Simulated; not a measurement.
Computed with DFT PBE+D3(BJ), scalar-relativistic, plane waves, PAW. All cells share a 420 eV cutoff and Γ-centred k meshes spaced at most about 0.3 Å⁻¹ (about 0.25 or finer for metals, 2π included). No spin polarisation.

All energies are static (0 K, no zero-point motion).

Question: Order these relaxed structures of AsP by energy, lowest first, with the energy over the lowest of them.
A.

```
CELL_PARAMETERS angstrom
1.81466 1.04770 3.18479
-1.81466 1.04770 3.18479
0.00000 -2.09539 3.18479
ATOMIC_POSITIONS crystal
P 0.23072 0.23072 0.23072
As 0.76928 0.76928 0.76928
```

B.

```
CELL_PARAMETERS angstrom
3.41803 0.00000 0.00000
-1.70902 2.96010 0.00000
0.00000 0.00000 10.36633
ATOMIC_POSITIONS crystal
P 0.00000 0.00000 0.81593
P 0.00000 0.00000 0.18407
As 0.66667 0.33333 0.68807
As 0.66667 0.33333 0.31193
```

Answer: A (0 meV/atom), B (140 meV/atom). Forms: A R3m; B P-6m2. Counting all near atoms (for each partner element, those within 1.25 times its shortest distance or 1.15 times the sum of covalent radii, where it is the nearest in units of that sum or under 1.3; a plus sign parts groups by distance over the sum of covalent radii): A has As 3+3, P 3+3; B has As 3, P 3. Origin: A, reached from a Materials Project cell; B, invented.

Cells relaxed within their symmetry can be saddle points. Some types were kept out of the candidates beforehand, so the set may lack a known form.
